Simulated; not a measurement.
The system is HRh.

```xyz
2
Lattice="0.0000 2.0125 2.0125 2.0125 0.0000 2.0125 2.0125 2.0125 0.0000" Properties=species:S:1:pos:R:3 pbc="T T T"
Rh    0.0000    0.0000    0.0000
H     2.0125    2.0125    2.0125
```

The cell comes from a database or a generator and needn't be the stable form of this composition.

Base run:

* Program: an electronic-structure code
* Functional: LDA
* Potentials or basis: all-electron LAPW, scalar-relativistic
* Cutoff: 278 eV (chosen from the basis error)
* Basis error allowed: 0.001 eV/atom
* k mesh: 11 × 11 × 11
* Occupations: gaussian, width 0.1 eV
* Spin: no spin polarisation

Its results: band gap on the k mesh none (metal or under the smearing width); pressure -11.4 GPa.

The run is repeated on the same cell with these changes: functional from LDA to PBEsol; occupations from gaussian, width 0.1 eV to gaussian, width 0.02 eV. What comes out?

Band gap on the k mesh none (metal or under the smearing width); pressure -6.7 GPa.

Wall-clock times with 2 atoms in the input: LDA single point, 6.1 s; PBEsol single point, 6.4 s. They ran on one thread of Arm Neoverse V1. This isn't a like-for-like benchmark. The hosts were shared with other jobs. The program was a development build.
